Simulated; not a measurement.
**YP: relaxation and properties**

Aim: for YP, find the equilibrium cell, compute bands, density of states and charges, compare with the cell as listed and fit an equation of state.

Method: DFT PBE, scalar-relativistic, plane waves, PAW.

## Step 1: Starting point

The structure is cubic, space group Fm-3m (No. 225). Conventional cell: a = 5.652 Å, b = 5.652 Å, c = 5.652 Å, α = 90.00°, β = 90.00°, γ = 90.00°. Y (site symmetry m-3m) has 6 P at 2.83 Å as nearest neighbours. Around P (site symmetry m-3m) lie 6 Y at 2.83 Å.

As a file:

```cif
data_structure
_symmetry_space_group_name_H-M 'P 1'
_symmetry_Int_Tables_number 1
_cell_length_a 3.9966
_cell_length_b 3.9966
_cell_length_c 3.9966
_cell_angle_alpha 60.000
_cell_angle_beta 60.000
_cell_angle_gamma 60.000
_cell_volume 45.14
loop_
_atom_site_label
_atom_site_type_symbol
_atom_site_fract_x
_atom_site_fract_y
_atom_site_fract_z
_atom_site_occupancy
Y1 Y 0.50000 0.50000 0.50000 1
P1 P 0.00000 0.00000 0.00000 1
```

The structure comes from the Crystallography Open Database.

## Step 2: A first look at the start

The input, input.yaml:

```yaml
crystal:
  lattice:
    - [0.0, 2.826, 2.826]
    - [2.826, 0.0, 2.826]
    - [2.826, 2.826, 0.0]
  atoms:
    - { symbol: "Y", position: [0.5, 0.5, 0.5] }
    - { symbol: P, position: [0.0, 0.0, 0.0] }
basis:
  ecutwfc: 420
kpoints:
  mp_grid: { grid: [6, 6, 6] }
hamiltonian:
  xc: pbe
scf:
  occupations: { method: gaussian, width: 0.1 }
output:
  forces: true
  stress: true
  eigenvalues: true
```

Launch:

```
$ dft run input.yaml --threads 1 --pin off --max-ram 2560MiB --backend cpu --events-out ev --progress --plain --runs-dir out
```

Log, shortened:

```text
Warning: RAYON_NUM_THREADS=1 ignored (pool sized by the plan → 1); use --threads N
[...]
Pseudopotentials: kind: paw
Pseudopotential: Y, paw, valence charge 11, recommended cutoff 420 eV (normal), Y.paw
Pseudopotential: P, paw, valence charge 5, recommended cutoff 420 eV (normal), P.paw
Functional definition: PBE
[...]
Crystal: 2 atoms, lattice volume = 45.138 Å³
Basis set: ecut = 420 eV, 893 PW (Γ), exchange–correlation on 54×54×54 points (8 copies of the dense FFT grid, shifted against one another)
Bands: 12, of which v1, the nominal top of the filled ones, is band 8 counted from 1 (7 counted from 0)
Symmetry: 48 space group operations
Space group: Fm-3m (ITA 225), of the structure as read, at distance tolerance 3.6e-5 Å
[...]
SCF converged after 6 iterations
Free energy (F): -4607.679877 eV
[...]
E sigma→0 (E₀):  -4607.679396 eV
Entropy (-TS):   -0.000962 eV (-0.481 meV/atom)
Fermi energy:    9.337722 eV
[...]
--- Forces (eV/Å), atoms counted from 1 ---
  atom   1  Y      0.00000000    -0.00000000    -0.00000000
  atom   2  P     -0.00000000     0.00000000     0.00000000
[...]
--- Stress (GPa, compression-positive) ---
        0.977558       0.000000       0.000000
       -0.000000       0.977558       0.000000
        0.000000       0.000000       0.977558
  P = ⅓ Tr σ = 0.9776 GPa (9.776 kbar)
--- Band table (eV; the first three rows and the last of 16) ---
  k-point 0: bands = ["-32.4939", "-12.4249", "-12.4249", "-12.4249", "-0.8554", "9.9401", "9.9401", "9.9401", "11.0430", "11.0430", "11.0430", "11.7582"]
[...]
```

It took 1.2 s on 1 thread of Arm Neoverse V2, shared host; peak memory 0.27 GiB.

Read-out: pressure 1.0 GPa, largest force 0.00 eV/Å, gap on this mesh none (metal). The gap decides the next run's mesh: 14×14×14 points.

## Step 3: The relaxation

input.yaml, as its differences from that of step 2:

```diff
@@ -11,3 +11,3 @@
 kpoints:
-  mp_grid: { grid: [6, 6, 6] }
+  mp_grid: { grid: [14, 14, 14] }
 hamiltonian:
@@ -20 +20,6 @@
   eigenvalues: true
+relax:
+  adjacent_minimum: "off"
+  f_tol: 0.005
+  max_steps: 80
+  cell: { stress_tol: 0.05 }
```

Launch:

```
$ dft run input.yaml --threads 1 --pin off --max-ram 2560MiB --backend cpu --events-out ev --progress --plain --runs-dir out
```

Log:

```text
Warning: RAYON_NUM_THREADS=1 ignored (pool sized by the plan → 1); use --threads N
Engine: dft, aarch64-unknown-linux-gnu
[... 4 set-up lines as earlier in the session ...]
  parameter kappa = 0.804
  parameter beta = 0.06672455060314922
  exchange = pbe_x(kappa = kappa, mu = beta*pi^2/3)
  correlation = pbe_c(beta = beta)
Crystal: 2 atoms, lattice volume = 45.138 Å³
Basis set: ecut = 420 eV, 893 PW (Γ), exchange–correlation on 54×54×54 points (8 copies of the dense FFT grid, shifted against one another)
Bands: 12, of which v1, the nominal top of the filled ones, is band 8 counted from 1 (7 counted from 0)
[... 2 set-up lines as earlier in the session ...]
k-points: 104 of 2744
Non-local potential: Y, projectors of the file, l = 0: 3, l = 1: 2, l = 2: 2, l = 3: 1
Non-local potential: P, projectors of the file, l = 0: 2, l = 1: 2, l = 2: 2
PAW form: soft (Blöchl's): semilocal exchange-correlation on the pseudo side does not see the compensation charge
PAW one-centre angular grid: Y, 590 points (default); XC on 64 Gauss nodes
PAW one-centre angular grid: P, 110 points (default); XC on 64 Gauss nodes
Initial density: superposition of atomic densities (neutral atoms: chi_scale 0, normalization atom), corrected by the library's trained network
Initial wavefunctions: pseudopotential atomic-orbital guess
Functional: x = pbe(κ = 0.804, μ = 0.2195149727645171), c = pbe(β = 0.06672455060314922)
SCF iter   1: F=—  HF=-4607.685795 eV  |F-HF|=—  |Δ(HF+E_count)|=         —  Δρ=5.50e-4  dr2=6.99e-5  ethr=1.77e-3  ⟨swp⟩=6.3  Hψ=7495  notcnv=0
preconditioner: auto → Kerker (q_TF=auto, 2.295 Å⁻¹)  [metal: Δε(μ)=0.081 eV  Ē_g=7.501 eV  σ=0.100 eV  W_gap=0.38  n_scr=14 (ndim 8)  ℏωp=15.6 eV  f_vac=0.000  D(μ)=0.21/eV (n_scr^D=0)]
SCF iter   2: F=—  HF=-4607.684762 eV  |F-HF|=—  |Δ(HF+E_count)|=   1.03e-3  Δρ=2.83e-4  dr2=1.01e-5  ethr=4.37e-7  ⟨swp⟩=3.0  Hψ=3308  notcnv=0
SCF iter   3: F=—  HF=-4607.684782 eV  |F-HF|=—  |Δ(HF+E_count)|=   2.03e-5  Δρ=1.20e-4  dr2=2.04e-6  ethr=6.31e-8  ⟨swp⟩=2.6  Hψ=1811  notcnv=0
iter 4 did not close the SCF: its close was put off for the readings that it lacked (scf_convergence_deferred on its scf_iter line)
SCF iter   4: F=-4607.684787 eV  HF=-4607.684787 eV  |F-HF|=3.13e-8  |Δ(HF+E_count)|=   4.39e-6  Δρ=1.30e-5  dr2=6.19e-8  ethr=1.28e-8  ⟨swp⟩=2.8  Hψ=2042  notcnv=0
iter 5 did not close the SCF: its close was put off for the readings that it lacked (scf_convergence_deferred on its scf_iter line)
SCF iter   5: F=-4607.684787 eV  HF=-4607.684787 eV  |F-HF|=3.03e-9  |Δ(HF+E_count)|=   4.36e-8  Δρ=4.41e-6  dr2=8.24e-9  ethr=3.87e-10  ⟨swp⟩=2.4  Hψ=1763  notcnv=0
SCF iter   6: F=-4607.684787 eV  HF=-4607.684787 eV  |F-HF|=1.07e-10  |Δ(HF+E_count)|=   3.95e-9  Δρ=1.46e-6  dr2=1.20e-9  ethr=5.15e-11  ⟨swp⟩=3.8  Hψ=5489  notcnv=0
SCF 1 converged in 6 iterations: F = -4607.684787 eV  dr2 = 1.20e-9
relax step   1: F+E_penalty+E_count = -4607.68478677 eV  Δ(F+E_penalty+E_count) = +0.000e0 eV  max|allowed force component| = 9.979e-29 eV/Å  Δτ_max = 0.0000 Å  P = +0.835 GPa  Ω = 45.138 Å³  (6 SCF iters, dr2 threshold 1.00e-7 eV, accepted)
Crystal: 2 atoms, lattice volume = 46.131 Å³
Initial density: handed on by an earlier stage of this run
Initial wavefunctions: those handed on with the density
iter 1 solved again at ethr=1.21e-6 eV; its pass at ethr=3.10e-3 eV (dr2=1.93e-4 eV) is discarded
SCF iter   1: F=—  HF=-4607.684110 eV  |F-HF|=—  |Δ(HF+E_count)|=         —  Δρ=5.15e-4  dr2=2.00e-4  ethr=1.21e-6  ⟨swp⟩=2.5  Hψ=9789  notcnv=0
preconditioner: auto → none  [insulator: Δε(μ)=0.132 eV  Ē_g=7.412 eV  σ=0.100 eV  W_gap=0.51  n_scr=14 (ndim 8)  ℏωp=15.5 eV  f_vac=0.000  D(μ)=0.21/eV (n_scr^D=0)  ε∞_Penn≈5.4]
SCF iter   2: F=—  HF=-4607.684059 eV  |F-HF|=—  |Δ(HF+E_count)|=   5.06e-5  Δρ=2.62e-4  dr2=3.65e-5  ethr=1.21e-6  ⟨swp⟩=2.5  Hψ=1917  notcnv=0
SCF iter   3: F=—  HF=-4607.684056 eV  |F-HF|=—  |Δ(HF+E_count)|=   3.30e-6  Δρ=1.10e-4  dr2=6.16e-6  ethr=2.28e-7  ⟨swp⟩=2.0  Hψ=1667  notcnv=0
SCF iter   4: F=-4607.684056 eV  HF=-4607.684056 eV  |F-HF|=9.31e-8  |Δ(HF+E_count)|=   1.39e-7  Δρ=2.40e-5  dr2=1.76e-7  ethr=1.25e-9  ⟨swp⟩=5.3  Hψ=6934  notcnv=0
SCF 2 converged in 4 iterations: F = -4607.684056 eV  dr2 = 1.76e-7
relax step   2: F+E_penalty+E_count = -4607.68405613 eV  Δ(F+E_penalty+E_count) = +7.306e-4 eV  max|allowed force component| = 6.294e-30 eV/Å  Δτ_max = 0.0000 Å  P = -1.021 GPa  Ω = 46.131 Å³  energy of the carried Pulay correction = -5.354e-5 eV  (4 SCF iters, dr2 threshold 2.00e-7 eV, rejected (line search))
Crystal: 2 atoms, lattice volume = 45.579 Å³
iter 1 solved again at ethr=3.10e-7 eV; its pass at ethr=3.10e-3 eV (dr2=4.97e-5 eV) is discarded
SCF iter   1: F=—  HF=-4607.685900 eV  |F-HF|=—  |Δ(HF+E_count)|=         —  Δρ=2.78e-4  dr2=5.86e-5  ethr=3.10e-7  ⟨swp⟩=2.9  Hψ=9625  notcnv=0
preconditioner: auto → Kerker (q_TF=auto, 2.291 Å⁻¹)  [metal: Δε(μ)=0.106 eV  Ē_g=7.454 eV  σ=0.100 eV  W_gap=0.44  n_scr=14 (ndim 8)  ℏωp=15.6 eV  f_vac=0.000  D(μ)=0.21/eV (n_scr^D=0)]
SCF iter   2: F=—  HF=-4607.685888 eV  |F-HF|=—  |Δ(HF+E_count)|=   1.20e-5  Δρ=1.76e-4  dr2=2.28e-5  ethr=3.10e-7  ⟨swp⟩=1.4  Hψ=1330  notcnv=0
SCF iter   3: F=—  HF=-4607.685881 eV  |F-HF|=—  |Δ(HF+E_count)|=   6.31e-6  Δρ=4.14e-5  dr2=1.16e-6  ethr=1.43e-7  ⟨swp⟩=3.0  Hψ=2024  notcnv=0
SCF iter   4: F=—  HF=-4607.685882 eV  |F-HF|=—  |Δ(HF+E_count)|=   1.04e-6  Δρ=8.62e-6  dr2=4.38e-8  ethr=7.23e-9  ⟨swp⟩=2.3  Hψ=2063  notcnv=0
SCF iter   5: F=—  HF=-4607.685882 eV  |F-HF|=—  |Δ(HF+E_count)|=   1.67e-8  Δρ=2.08e-6  dr2=1.57e-9  ethr=2.74e-10  ⟨swp⟩=2.0  Hψ=1691  notcnv=0
SCF iter   6: F=—  HF=-4607.685882 eV  |F-HF|=—  |Δ(HF+E_count)|=   1.56e-9  Δρ=3.82e-7  dr2=5.33e-11  ethr=9.81e-12  ⟨swp⟩=2.1  Hψ=1616  notcnv=0
SCF iter   7: F=-4607.685882 eV  HF=-4607.685882 eV  |F-HF|=0.00e0  |Δ(HF+E_count)|=  5.55e-11  Δρ=6.14e-8  dr2=1.06e-12  ethr=1.00e-12  ⟨swp⟩=7.1  Hψ=6352  notcnv=0
SCF 3 converged in 7 iterations: F = -4607.685882 eV  dr2 = 1.06e-12
relax step   3: F+E_penalty+E_count = -4607.68588236 eV  Δ(F+E_penalty+E_count) = -1.096e-3 eV  max|allowed force component| = 7.034e-30 eV/Å  Δτ_max = 0.0000 Å  P = -0.014 GPa  Ω = 45.579 Å³  energy of the carried Pulay correction = -2.394e-5 eV  (7 SCF iters, accepted)
Initial wavefunctions: pseudopotential atomic-orbital guess (no wavefunctions were taken with the density)
iter 1 solved again at ethr=2.98e-7 eV; its pass at ethr=3.10e-3 eV (dr2=4.77e-5 eV) is discarded
SCF iter   1: F=—  HF=-4607.685906 eV  |F-HF|=—  |Δ(HF+E_count)|=         —  Δρ=4.82e-6  dr2=1.10e-9  ethr=2.98e-7  ⟨swp⟩=3.7  Hψ=11305  notcnv=0
eigensolver tolerance schedule: the retry pair's looser diagonalisation over-reported the residual by 43496.27 of it (diagonalisation noise at an unbounded share of the residual, at the tolerance the schedule requests for it); recorded, not acted on — ethr = c·dr2/N_el stays at c = 1.0e-1
preconditioner: auto → Kerker (q_TF=auto, 2.291 Å⁻¹)  [metal: Δε(μ)=0.108 eV  Ē_g=7.458 eV  σ=0.100 eV  W_gap=0.44  n_scr=14 (ndim 8)  ℏωp=15.6 eV  f_vac=0.000  D(μ)=0.21/eV (n_scr^D=0)]
SCF iter   2: F=—  HF=-4607.685907 eV  |F-HF|=—  |Δ(HF+E_count)|=   1.15e-6  Δρ=2.43e-6  dr2=3.09e-10  ethr=6.85e-12  ⟨swp⟩=3.7  Hψ=2871  notcnv=0
SCF iter   3: F=-4607.685907 eV  HF=-4607.685907 eV  |F-HF|=1.60e-10  |Δ(HF+E_count)|=   2.31e-9  Δρ=6.14e-7  dr2=1.73e-11  ethr=1.00e-12  ⟨swp⟩=6.1  Hψ=7122  notcnv=0
SCF 4 converged in 3 iterations: F = -4607.685907 eV  dr2 = 1.73e-11
relax step   4: F+E_penalty+E_count = -4607.68590737 eV  Δ(F+E_penalty+E_count) = -2.501e-5 eV  max|allowed force component| = 1.841e-30 eV/Å  Δτ_max = 0.0000 Å  P = -0.013 GPa  Ω = 45.579 Å³  stress off target by 1.32e-2 GPa  SCF on the basis re-selected at this cell (its energy is not comparable with the rows above)  (3 SCF iters)
basis re-selected at this cell: Δ(F+E_penalty+E_count) = -2.501e-5 eV, ΔP = +0.001 GPa vs the last step (what re-selecting the basis moved, of the pressure what is left beyond the Pulay correction that the steps carried, after the strain that the cell walked since its last selection, with what the two solves' SCF thresholds leave and, on support functions, any second-order correction that the steps lacked; it is no measure of the basis error at this ecutwfc). This SCF's stress stands 1.32e-2 GPa from its target on what of the cell is left free (relax.cell.stress_tol is 5.00e-2 GPa) and its largest allowed force component is 1.84e-30 eV/Å (relax.f_tol is 5.00e-3 eV/Å): within both
SCF converged after 3 iterations
Free energy (F): -4607.685907 eV
Harris-Foulkes:  -4607.685907 eV  (|F-HF|=1.60e-10)
Internal energy: -4607.684848 eV  (E = F + TS)
E sigma→0 (E₀):  -4607.685378 eV
Entropy (-TS):   -0.001059 eV (-0.530 meV/atom)
Fermi energy:    9.424473 eV
--- Per-component energies (eV) ---
  E_band       = -96.843701
  E_kinetic    = 376.045470
  E_local      = -634.324855  (includes V_loc(G=0)·N_el)
  E_nonlocal   = 83.570531
  E_hartree    = 200.149690
  E_xc         = -236.307492
  E_vxc        = -261.780239  (∫ρ·V_xc dr)
  E_paw        = -3394.668066  (= ΣΔE_a)
  E_vpaw       = -60.653987  (= ΣTr[D̂ρ^β])
  E_aug_tail   = 0.000006  (compensation charges beyond the density's cutoff)
  E_ewald      = -1002.150132
  E_smearing   = -0.001059  (= −TS)
  E_closure    = 0.000000  (closes the sum)
  Σ components = -4607.685907   (vs F -4607.685907, Δ=0.00e0)
--- Forces (eV/Å), atoms counted from 1 ---
  atom   1  Y      0.00000000    -0.00000000     0.00000000
  atom   2  P      0.00000000    -0.00000000     0.00000000
  max |Σ_I F_I| component: 4.73e-30 eV/Å
--- Stress (GPa, compression-positive) ---
       -0.013207      -0.000000      -0.000000
       -0.000000      -0.013207      -0.000000
       -0.000000      -0.000000      -0.013207
  P = ⅓ Tr σ = -0.0132 GPa (-0.132 kbar)
--- Band table (eV; the first three rows and the last of 104) ---
  k-point 0: bands = ["-32.6484", "-12.5773", "-12.5773", "-12.5773", "-0.9453", "9.8056", "9.8056", "9.8056", "10.9303", "10.9303", "10.9303", "11.6341"]
  k-point 1: bands = ["-32.6475", "-12.5908", "-12.5786", "-12.5786", "-0.8821", "9.3184", "9.4916", "9.4916", "11.0542", "11.0542", "11.1426", "12.0030"]
  k-point 2: bands = ["-32.6451", "-12.6280", "-12.5821", "-12.5821", "-0.6990", "8.4209", "8.9373", "8.9373", "11.3162", "11.3162", "11.3847", "12.8247"]
  k-point 103: bands = ["-32.6256", "-12.7391", "-12.7109", "-12.6708", "0.3616", "7.0317", "7.2218", "7.2759", "11.7902", "12.8748", "13.4527", "14.4242"]
--- Relaxed structure (3 steps of the walk, 2 accepted, 1 SCFs on fresh bases) ---
  F+E_penalty+E_count = -4607.68590737 eV   max|allowed force component| = 1.841e-30 eV/Å   (the final SCF, on the basis selected at the relaxed cell)
  cell:  # Å, volume = 45.5794 Å³
    - [1.8342767861752348e-34, 2.8351717835240295, 2.8351717835240295]
    - [2.8351717835240295, 5.09537203289559e-35, 2.8351717835240295]
    - [2.8351717835240295, 2.8351717835240295, 5.3915634683237244e-34]
  atoms:
    - { symbol: Y, position: [0.5, 0.5, 0.5] }
    - { symbol: P, position: [8.528635190986335e-47, -8.645659283978341e-47, -9.949065561096195e-47] }
```

Wall time 13 s (1 thread of Arm Neoverse V2, shared host); peak memory 0.35 GiB.

The steps of the relaxation:

```
step  E - E(step 1) (eV/cell)  largest force component (eV/Å)  pressure (GPa)  volume (Å³)
   1                   0.0000                          0.0000            0.83        45.14
   2                   0.0007                          0.0000           -1.02        46.13
   3                  -0.0011                          0.0000           -0.01        45.58
   4                  -0.0011                          0.0000           -0.01        45.58
```

Step 1 is the start. Step 4 repeats the geometry before it on a plane-wave basis chosen anew for that cell, so its energy need not be comparable with the rows above. Step 2 was tried and not accepted.

Lengths and angles in the start's conventional setting:

|  | before | after | change |
| --- | --- | --- | --- |
| a (Å) | 5.652 | 5.670 | +0.3 % |
| b (Å) | 5.652 | 5.670 | +0.3 % |
| c (Å) | 5.652 | 5.670 | +0.3 % |
| volume (Å³/atom) | 22.57 | 22.79 | +1.0 % |
| shortest distance (Å) | 2.826 | 2.835 | +0.3 % |
| space group (0.01 Å) | Fm-3m | Fm-3m | same |

Forces and stress were held to the start's 48 operations: a distortion of lower symmetry was not tested.

## Step 4: Changed: hubbard.sites [{species: Y, l: d, u_eff: 5.0}], hubbard.double_counting amf

The input, input.yaml:

```yaml
crystal:
  lattice:
    - [0.0, 2.8351717835, 2.8351717835]
    - [2.8351717835, 0.0, 2.8351717835]
    - [2.8351717835, 2.8351717835, 0.0]
  atoms:
    - { symbol: "Y", position: [0.5, 0.5, 0.5] }
    - { symbol: P, position: [0.0, 0.0, 0.0] }
basis:
  ecutwfc: 420
kpoints:
  mp_grid: { grid: [14, 14, 14] }
hamiltonian:
  xc: pbe
  hubbard: { sites: [{ species: "Y", l: d, u_eff: 5.0 }], double_counting: amf }
scf:
  occupations: { method: gaussian, width: 0.1 }
output:
  forces: true
  eigenvalues: true
  stress: true
```

Launch:

```
$ dft run input.yaml --threads 1 --pin off --max-ram 2560MiB --backend cpu --events-out ev --progress --plain --runs-dir out
```

Log, shortened:

```text
Warning: RAYON_NUM_THREADS=1 ignored (pool sized by the plan → 1); use --threads N
Y: projections on atomic orbitals take those of the free atom [Ar 3d10] 4s2 4p6 4d1 5s2, of charge +0.00 (hamiltonian.pseudopotentials.projection_atoms); the dataset's partial waves leave at most 3.7e-6 of an orbital's norm unspanned inside its sphere
[...]
  atom   2  P     -0.00000000     0.00000000    -0.00000000
[...]
--- Stress (GPa, compression-positive) ---
        0.154578       0.000000      -0.000000
        0.000000       0.154578      -0.000000
        0.000000      -0.000000       0.154578
  P = ⅓ Tr σ = 0.1546 GPa (1.546 kbar)
--- Band table (eV; the first three rows and the last of 104) ---
  k-point 0: bands = ["-32.5634", "-12.5004", "-12.5004", "-12.5004", "-0.9293", "9.8200", "9.8200", "9.8200", "11.1659", "11.1659", "11.3001", "11.3001"]
[...]
Occupation matrices written to <dir>
```

Wall time 5 s (1 thread of Arm Neoverse V2, shared host); peak memory 0.36 GiB.

```
    run     ending                                         energy change  pressure (GPa)  gap (eV)  force (eV/Å)  cycles  time
 step 3  converged                                                     0             0.0      0.00          0.00       -  13 s
variant  converged  -67.6 meV/atom (U changed: no physical gain or loss)             0.2      0.00          0.00       7   5 s
```

Changing the Hubbard U moves the energy by -67.6 meV/atom. The U term adds an energy of its own, so the shift says nothing about which run is better.

[end of part 1 of 3]
